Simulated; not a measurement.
# Nb2O5 (C2/m): relaxation of cell and atoms with PBE

Aim: the relaxation of cell and atoms of Nb2O5 with PBE.

All numbers are computed with an electronic-structure code; they aren't measurements. Logs are shortened: lines on timing, memory, paths and dates and some standing lists are left out, and cuts for length are marked.

**1. Starting point**

It takes space group C2/m (No. 12, monoclinic). Conventional cell: a = 13.007 Å, b = 3.859 Å, c = 4.019 Å, α = 90.00°, β = 90.84°, γ = 90.00°. Around Nb (site symmetry m) lie 4 O at 1.80 to 2.01 Å. Around O (site symmetry m) lie 3 Nb at 2.01 to 2.21 Å. O (site symmetry 2/m) has 2 Nb at 1.92 Å as nearest neighbours. O (site symmetry m) has 1 Nb at 1.80 Å as nearest neighbours.

The cell comes from a database or a generator and needn't be the stable form of this composition.

**2. Relaxation of cell and atoms, PBE, target pressure 30 GPa, at which the enthalpy is minimised**

input.yaml reads:

```yaml
crystal:
  lattice:
    - [6.50374274, -1.9294121456, 0.0]
    - [6.50374274, 1.9294121456, 0.0]
    - [-0.0588419204, 0.0, 4.0181868313]
  atoms:
    - { symbol: Nb, position: [0.14652102, 0.14652102, 0.06806072] }
    - { symbol: Nb, position: [0.85347898, 0.85347898, 0.93193928] }
    - { symbol: O, position: [0.31489838, 0.31489838, 0.99456797] }
    - { symbol: O, position: [0.68510162, 0.68510162, 0.00543203] }
    - { symbol: O, position: [0.0, 0.0, 0.0] }
    - { symbol: O, position: [0.149038, 0.149038, 0.51562655] }
    - { symbol: O, position: [0.850962, 0.850962, 0.48437345] }
hamiltonian:
  xc: pbe
  pseudopotentials: { kind: paw }
kpoints:
  mp_grid: { grid: [5, 5, 5] }
scf:
  occupations: { method: fermi_dirac, width: 0.05 }
output:
  forces: true
  stress: true
  eigenvalues: true
relax:
  f_tol: 0.01
  max_steps: 40
  cell: { stress_tol: 0.05, p_target: 30.0 }
```

Potentials or basis: built-in PAW.

Started as:

```sh
dft run input.yaml --threads 4 --pin off --max-ram 11264MiB --backend cpu --events-out ev --progress --plain --runs-dir out
```

The program printed:

```text
Warning: RAYON_NUM_THREADS=4 ignored (pool sized by the plan → 4); use --threads N
Engine: dft, aarch64-unknown-linux-gnu
Pseudopotentials: kind: paw
Pseudopotential: Nb, paw, valence charge 13, recommended cutoff 420 eV (normal), Nb.paw
Pseudopotential: O, paw, valence charge 6, recommended cutoff 420 eV (normal), O.paw
Functional definition: PBE
  parameter kappa = 0.804
  parameter beta = 0.06672455060314922
  exchange = pbe_x(kappa = kappa, mu = beta*pi^2/3)
  correlation = pbe_c(beta = beta)
Crystal: 7 atoms, lattice volume = 100.844 Å³
Basis set: ecut = 420 eV, 1981 PW (Γ), exchange–correlation on 96×96×54 points (8 copies of the dense FFT grid, shifted against one another)
Bands: 35, of which v1, the nominal top of the filled ones, is band 28 counted from 1 (27 counted from 0)
Symmetry: 4 space group operations
Space group: C2/m (ITA 12), of the structure as read, at distance tolerance 4.7e-5 Å
k-points: 39 of 125
Non-local potential: Nb, projectors of the file, l = 0: 3, l = 1: 2, l = 2: 2, l = 3: 1
Non-local potential: O, projectors of the file, l = 0: 2, l = 1: 2, l = 2: 1
PAW form: soft (Blöchl's): semilocal exchange-correlation on the pseudo side does not see the compensation charge
PAW one-centre angular grid: Nb, 590 points (default); XC on 64 Gauss nodes
PAW one-centre angular grid: O, 110 points (default); XC on 64 Gauss nodes
Initial density: superposition of atomic densities (neutral atoms: chi_scale 0, normalization atom), corrected by the library's trained network
Initial wavefunctions: pseudopotential atomic-orbital guess
Functional: x = pbe(κ = 0.804, μ = 0.2195149727645171), c = pbe(β = 0.06672455060314922)
SCF iter   1: F=—  HF=-11948.018510 eV  |F-HF|=—  |Δ(HF+E_count)|=         —  Δρ=4.03e-3  dr2=1.21e-2  ethr=1.77e-3  ⟨swp⟩=6.2  Hψ=5497  notcnv=0
preconditioner: auto → Resta (q_TF=auto, 2.474 Å⁻¹)  ε∞=6.0  [insulator: Δε(μ)=2.294 eV  Ē_g=10.473 eV  σ=0.050 eV  W_gap=1.00  n_scr=28 (ndim 8)  ℏωp=23.4 eV  f_vac=0.167  D(μ)=0.00/eV (n_scr^D=0)  ε∞_Penn≈6.0]
SCF iter   2: F=—  HF=-11948.018924 eV  |F-HF|=—  |Δ(HF+E_count)|=   4.14e-4  Δρ=2.03e-3  dr2=2.45e-3  ethr=2.16e-5  ⟨swp⟩=2.1  Hψ=2416  notcnv=0  defer=4
SCF iter   3: F=—  HF=-11948.019165 eV  |F-HF|=—  |Δ(HF+E_count)|=   2.41e-4  Δρ=1.00e-3  dr2=5.37e-4  ethr=4.38e-6  ⟨swp⟩=2.0  Hψ=1905  notcnv=0  defer=4
SCF iter   4: F=—  HF=-11948.019491 eV  |F-HF|=—  |Δ(HF+E_count)|=   3.26e-4  Δρ=4.63e-4  dr2=1.60e-4  ethr=9.58e-7  ⟨swp⟩=2.7  Hψ=2157  notcnv=0  defer=4
SCF iter   5: F=—  HF=-11948.019557 eV  |F-HF|=—  |Δ(HF+E_count)|=   6.56e-5  Δρ=1.38e-4  dr2=1.55e-5  ethr=2.86e-7  ⟨swp⟩=2.1  Hψ=1937  notcnv=0  defer=4
SCF iter   6: F=—  HF=-11948.019298 eV  |F-HF|=—  |Δ(HF+E_count)|=   2.59e-4  Δρ=3.66e-5  dr2=1.46e-6  ethr=2.76e-8  ⟨swp⟩=2.1  Hψ=2256  notcnv=0  defer=4
SCF iter   7: F=—  HF=-11948.019300 eV  |F-HF|=—  |Δ(HF+E_count)|=   1.92e-6  Δρ=2.33e-5  dr2=4.76e-7  ethr=2.61e-9  ⟨swp⟩=2.0  Hψ=2089  notcnv=0  defer=4
SCF iter   8: F=-11948.019300 eV  HF=-11948.019300 eV  |F-HF|=2.71e-8  |Δ(HF+E_count)|=   6.63e-8  Δρ=7.18e-6  dr2=5.22e-8  ethr=1.79e-10  ⟨swp⟩=7.1  Hψ=5774  notcnv=0
SCF 1 converged in 8 iterations: F = -11948.019300 eV  dr2 = 5.22e-8
relax step   1: F+E_penalty+E_count = -11948.01930001 eV  Δ(F+E_penalty+E_count) = +0.000e0 eV  max|allowed force component| = 5.300e-1 eV/Å  Δτ_max = 0.0000 Å  P = -2.118 GPa  Ω = 100.844 Å³  (8 SCF iters, dr2 threshold 1.00e-7 eV, accepted)
Crystal: 7 atoms, lattice volume = 87.573 Å³
Basis set: ecut = 420 eV, 1717 PW (Γ), exchange–correlation on 96×96×54 points (8 copies of the dense FFT grid, shifted against one another)
Initial density: handed on by an earlier stage of this run
Initial wavefunctions: those handed on with the density
iter 1 solved again at ethr=1.10e-3 eV; its pass at ethr=3.10e-3 eV (dr2=6.15e-1 eV) is discarded
SCF iter   1: F=—  HF=-11947.204864 eV  |F-HF|=—  |Δ(HF+E_count)|=         —  Δρ=3.05e-2  dr2=6.15e-1  ethr=1.10e-3  ⟨swp⟩=1.2  Hψ=7555  notcnv=0
preconditioner: auto → Resta (q_TF=auto, 2.532 Å⁻¹)  ε∞=5.7  [insulator: Δε(μ)=2.706 eV  Ē_g=11.627 eV  σ=0.050 eV  W_gap=1.00  n_scr=26 (ndim 8)  ℏωp=25.1 eV  f_vac=0.124  D(μ)=0.00/eV (n_scr^D=0)  ε∞_Penn≈5.7]
SCF iter   2: F=—  HF=-11947.062898 eV  |F-HF|=—  |Δ(HF+E_count)|=   1.42e-1  Δρ=1.12e-2  dr2=9.89e-2  ethr=1.10e-3  ⟨swp⟩=2.0  Hψ=2349  notcnv=0
[... 129 lines left out ...]
SCF 12 converged in 5 iterations: F = -11946.911795 eV  dr2 = 1.40e-8
relax step  12: F+E_penalty+E_count = -11946.91179464 eV  Δ(F+E_penalty+E_count) = +5.676e-3 eV  max|allowed force component| = 1.681e-3 eV/Å  Δτ_max = 0.0008 Å  P = +30.006 GPa  Ω = 86.759 Å³  energy of the carried Pulay correction = +8.765e-4 eV  (5 SCF iters, dr2 threshold 3.34e-8 eV, accepted)
iter 1 solved again at ethr=3.99e-8 eV; its pass at ethr=3.10e-3 eV (dr2=2.24e-5 eV) is discarded
SCF iter   1: F=—  HF=-11946.911187 eV  |F-HF|=—  |Δ(HF+E_count)|=         —  Δρ=2.93e-5  dr2=1.35e-7  ethr=3.99e-8  ⟨swp⟩=4.2  Hψ=9871  notcnv=0
SCF iter   2: F=—  HF=-11946.910847 eV  |F-HF|=—  |Δ(HF+E_count)|=   3.40e-4  Δρ=1.48e-5  dr2=4.28e-8  ethr=2.42e-10  ⟨swp⟩=3.1  Hψ=3156  notcnv=0
SCF iter   3: F=—  HF=-11946.910847 eV  |F-HF|=—  |Δ(HF+E_count)|=   3.23e-8  Δρ=7.40e-6  dr2=1.11e-8  ethr=7.64e-11  ⟨swp⟩=2.0  Hψ=2035  notcnv=0
SCF iter   4: F=—  HF=-11946.910847 eV  |F-HF|=—  |Δ(HF+E_count)|=   1.19e-8  Δρ=2.20e-6  dr2=1.94e-9  ethr=1.98e-11  ⟨swp⟩=2.0  Hψ=1956  notcnv=0
SCF iter   5: F=—  HF=-11946.910847 eV  |F-HF|=—  |Δ(HF+E_count)|=   1.13e-9  Δρ=4.73e-7  dr2=2.73e-10  ethr=3.47e-12  ⟨swp⟩=2.0  Hψ=2024  notcnv=0
SCF iter   6: F=—  HF=-11946.910847 eV  |F-HF|=—  |Δ(HF+E_count)|=  1.13e-10  Δρ=2.97e-7  dr2=1.02e-10  ethr=1.00e-12  ⟨swp⟩=5.2  Hψ=4927  notcnv=0
SCF iter   7: F=-11946.910847 eV  HF=-11946.910847 eV  |F-HF|=5.46e-12  |Δ(HF+E_count)|=  6.18e-11  Δρ=8.63e-8  dr2=7.04e-12  ethr=1.00e-12  ⟨swp⟩=4.0  Hψ=4418  notcnv=0
SCF 13 converged in 7 iterations: F = -11946.910847 eV  dr2 = 7.04e-12
relax step  13: F+E_penalty+E_count = -11946.91084740 eV  Δ(F+E_penalty+E_count) = +9.472e-4 eV  max|allowed force component| = 1.753e-3 eV/Å  Δτ_max = 0.0000 Å  P = +29.993 GPa  Ω = 86.759 Å³  stress off target by 1.87e-2 GPa  SCF on the basis re-selected at this cell (its energy is not comparable with the rows above)  (7 SCF iters)
basis re-selected at this cell: Δ(F+E_penalty+E_count) = +9.472e-4 eV, ΔP = -0.013 GPa vs the last step (what re-selecting the basis moved, of the pressure what is left beyond the Pulay correction that the steps carried, after the strain that the cell walked since its last selection, with what the two solves' SCF thresholds leave and, on support functions, any second-order correction that the steps lacked; it is no measure of the basis error at this ecutwfc). This SCF's stress stands 1.87e-2 GPa from its target on what of the cell is left free (relax.cell.stress_tol is 5.00e-2 GPa) and its largest allowed force component is 1.75e-3 eV/Å (relax.f_tol is 1.00e-2 eV/Å): within both
SCF converged after 7 iterations
Free energy (F): -11946.910847 eV
Harris-Foulkes:  -11946.910847 eV  (|F-HF|=5.46e-12)
Internal energy: -11946.910847 eV  (E = F + TS)
E sigma→0 (E₀):  -11946.910847 eV
Fermi energy:    9.277099 eV
--- Per-component energies (eV) ---
  E_band       = -391.569694
  E_kinetic    = 1686.046692
  E_local      = -4491.634876  (includes V_loc(G=0)·N_el)
  E_nonlocal   = 471.176678
  E_hartree    = 1619.689965
  E_xc         = -725.039751
  E_vxc        = -903.019210  (∫ρ·V_xc dr)
  E_paw        = -6936.862727  (= ΣΔE_a)
  E_vpaw       = -393.531307  (= ΣTr[D̂ρ^β])
  E_aug_tail   = 0.012463  (compensation charges beyond the density's cutoff)
  E_ewald      = -3570.299290
  E_smearing   = -0.000000  (= −TS)
  E_closure    = -0.000000  (closes the sum)
  Σ components = -11946.910847   (vs F -11946.910847, Δ=0.00e0)
--- Forces (eV/Å), atoms counted from 1 ---
  atom   1  Nb    -0.00175273     0.00000000     0.00043386
  atom   2  Nb     0.00175273    -0.00000000    -0.00043386
  atom   3  O      0.00002177    -0.00000000     0.00003242
  atom   4  O     -0.00002177     0.00000000    -0.00003242
  atom   5  O     -0.00000000     0.00000000     0.00000000
  atom   6  O      0.00009155     0.00000000     0.00123992
  atom   7  O     -0.00009155    -0.00000000    -0.00123992
  max |Σ_I F_I| component: 0.00e0 eV/Å
--- Stress (GPa, compression-positive) ---
       29.984850       0.000000      -0.005384
        0.000000      30.004435       0.000000
       -0.005384       0.000000      29.989552
  P = ⅓ Tr σ = 29.9929 GPa (299.929 kbar)
--- Band table (eV; the first three rows and the last of 39) ---
  k-point 0: bands = ["-46.3249", "-46.2820", "-22.9913", "-22.6211", "-22.6149", "-22.6054", "-22.4955", "-22.4612", "-10.2450", "-9.7113", "-8.6872", "-8.6187", "-8.5228", "2.9654", "3.2144", "3.3874", "4.9788", "4.9830", "5.3897", "5.8246", "5.8644", "5.8958", "6.2773", "6.5610", "6.9561", "7.0666", "7.3123", "7.5935", "10.5486", "11.4264", "11.6185", "12.9124", "13.4054", "13.7633", "13.9147"]
  k-point 1: bands = ["-46.3235", "-46.2809", "-22.9878", "-22.6931", "-22.6740", "-22.6117", "-22.4931", "-22.4657", "-10.1818", "-9.6957", "-8.5460", "-8.2429", "-8.1296", "2.9145", "3.1325", "3.1809", "4.1363", "4.6297", "4.9444", "5.2743", "5.3635", "5.8293", "6.1652", "6.6251", "6.7007", "6.7774", "6.9487", "7.1544", "11.0876", "12.1017", "12.3095", "13.3040", "13.6775", "13.9648", "14.3702"]
  k-point 2: bands = ["-46.3212", "-46.2790", "-22.9835", "-22.8087", "-22.7830", "-22.6065", "-22.4892", "-22.4672", "-10.1126", "-9.6766", "-8.5318", "-7.4091", "-7.2070", "2.3194", "2.8615", "2.9927", "3.1308", "3.2216", "4.0766", "4.5212", "5.0981", "5.6111", "5.6728", "6.1935", "6.2610", "6.7134", "7.1629", "7.7941", "11.6705", "13.0487", "13.3600", "14.2664", "14.2676", "14.3149", "15.5686"]
  k-point 38: bands = ["-46.3112", "-46.2837", "-22.8815", "-22.8462", "-22.7547", "-22.7326", "-22.5911", "-22.5302", "-9.5507", "-9.3932", "-8.5583", "-7.3612", "-7.2296", "2.1747", "2.2095", "2.7504", "2.9348", "3.4884", "3.9560", "4.1146", "5.0432", "5.4929", "5.8346", "6.0280", "6.2735", "7.1032", "7.4684", "7.9975", "11.4278", "12.7346", "13.2377", "13.6071", "13.7695", "14.3547", "14.8455"]
--- Relaxed structure (11 steps of the walk, 10 accepted, 2 SCFs on fresh bases) ---
  F+E_penalty+E_count = -11946.91084740 eV   max|allowed force component| = 1.753e-3 eV/Å   (the final SCF, on the basis selected at the relaxed cell)
  cell:  # Å, volume = 86.7594 Å³
    - [6.1306520651280225, -1.8422257124292662, -0.014754255525892672]
    - [6.1306520651280225, 1.8422257124292662, -0.014754255525892672]
    - [-0.06458199730024006, 0.0, 3.841092208905792]
  atoms:
    - { symbol: Nb, position: [0.1478019464225367, 0.1478019464225367, 0.09013364112702102] }
    - { symbol: Nb, position: [0.852198053577463, 0.852198053577463, 0.9098663588729791] }
    - { symbol: O, position: [0.3179820382898513, 0.3179820382898513, 0.9974520700737772] }
    - { symbol: O, position: [0.6820179617101487, 0.6820179617101487, 0.002547929926222943] }
    - { symbol: O, position: [-3.4402154796952764e-20, -3.4402154796952764e-20, 5.550659659361179e-19] }
    - { symbol: O, position: [0.15013079666520732, 0.15013079666520732, 0.5486958542789907] }
    - { symbol: O, position: [0.8498692033347927, 0.8498692033347927, 0.45130414572100913] }
```

It took 26 s on 4 threads of Arm Neoverse V2, shared host; peak memory 0.47 GiB.

Results:

```yaml
Free_energy: -11946.9108 eV
Relaxed_volume: 12.39 Å³/atom
Relaxed_cell: a = 6.401 Å, b = 6.401 Å, c = 3.842 Å, α = 91.05°, β = 91.05°, γ = 33.45°
Space_group_after_relaxing_to_0.05_Å: C2/m (No. 12)
Energy_change_on_relaxing_the_enthalpy_is_what_falls: +158.4 meV/atom
Ionic_steps: 12
Pressure_after_relaxing: 30.0 GPa
Band_gap_on_the_k_mesh: 2.42 eV, indirect (least direct gap 2.93 eV)
```

The path:
```tsv
step	energy change (eV)	largest force (eV/Å)	volume (Å³)
1	0.0000	0.5331	100.84
2	0.9746	0.8947	87.57
3	1.0002	0.2236	87.25
4	1.0198	0.0910	87.11
5	1.0651	0.1076	86.87
6	1.0436	0.0230	86.98
7	1.0445	0.0063	86.97
8	1.0688	0.0080	86.97
9	1.0730	0.0278	86.95
10	1.1018	0.0099	86.79
11	1.1075	0.0017	86.76
12	1.1085	0.0018	86.76
```

Final structure:
```
Nb O
1.0
     6.13065   -1.84223   -0.01475
     6.13065    1.84223   -0.01475
    -0.06458    0.00000    3.84109
Nb O
2 5
Direct
  0.14780 0.14780 0.09013
  0.85220 0.85220 0.90987
  0.31798 0.31798 0.99745
  0.68202 0.68202 0.00255
  0.00000 0.00000 0.00000
  0.15013 0.15013 0.54870
  0.84987 0.84987 0.45130
```

Caveat: odd divisions of the mesh miss points on the zone boundary, where band edges often lie, so the gap on the mesh can be too wide; the plane-wave basis is chosen anew once the cell has moved, so the energies of steps on either side of that aren't comparable; the pressure holds a Pulay correction of +0.7 GPa for the finite cutoff. A k mesh can miss the band edges.
